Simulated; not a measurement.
# LaGa$_{2}$, one cell by several methods

```xyz
3
Lattice="4.3092 0.0000 0.0000 -2.1546 3.7319 0.0000 0.0000 0.0000 4.4251" Properties=species:S:1:pos:R:3 pbc="T T T"
La    0.0000    0.0000    0.0000
Ga    2.1546    1.2440    2.2125
Ga    0.0000    2.4879    2.2125
```

Atoms are numbered in the order listed.

The cell is a measured one (Crystallography Open Database entry 8101139); the temperature and pressure of the measurement aren't taken into account, and nothing was relaxed.

Spin–orbit coupling is left out, though it moves levels of the heavy atoms by tenths of an eV or more.

All numbers are computed: DFT, PBE, PAW with the program's default frozen-core files, scalar-relativistic; DFT, PBE, all-electron PAW with datasets made for the crystal, scalar-relativistic; DFT, PBE, all-electron LAPW, scalar-relativistic.

For PAW: a Γ-centred 11×11×9 k mesh, Fermi–Dirac smearing of 0.05 eV, cutoff 420 eV, no spin polarisation. The crystal-made all-electron datasets (AE datasets) take a cutoff of 280 eV at this cell. LAPW targets a basis error of 0.5 meV/atom. The runs share mesh, smearing and spin set-up. Plane-wave (PAW) pressures include the program's estimate of the Pulay term.

Stress and pressure are positive in compression.

Spin–orbit coupling is left out, which moves gradients at and beside heavy atoms by some per cent and at worst by a factor of two.

In a metal, gradients converge slowly with the k mesh: the values move by tens of per cent from one mesh to another, at times in sign, so only the comparison on one mesh counts.

Levels count from the Fermi level.

```
                             quantity     PAW  AE datasets    LAPW
                       pressure (GPa)    1.28         1.31    1.31
                      stress xx (GPa)    1.32         1.36    1.35
                      stress zz (GPa)    1.18         1.21    1.21
       highest filled level at L (eV)  -0.189       -0.189  -0.189
         lowest empty level at L (eV)   1.551        1.566   1.566
       highest filled level at A (eV)  -3.369       -3.370  -3.370
         lowest empty level at A (eV)   0.341        0.346   0.345
field gradient Vzz at La1 (10²¹ V/m²)    3.77         3.76       –
```

PAW's pressure differs from the LAPW value by -0.03 GPa. Datasets made for the crystal and LAPW share parts of one code, so their agreement isn't an independent check.

Run times: 3 timed runs behind this (inputs of 3 atoms) took 22 to 96 s of wall time each, on one thread (processor not recorded). The program was a development build.
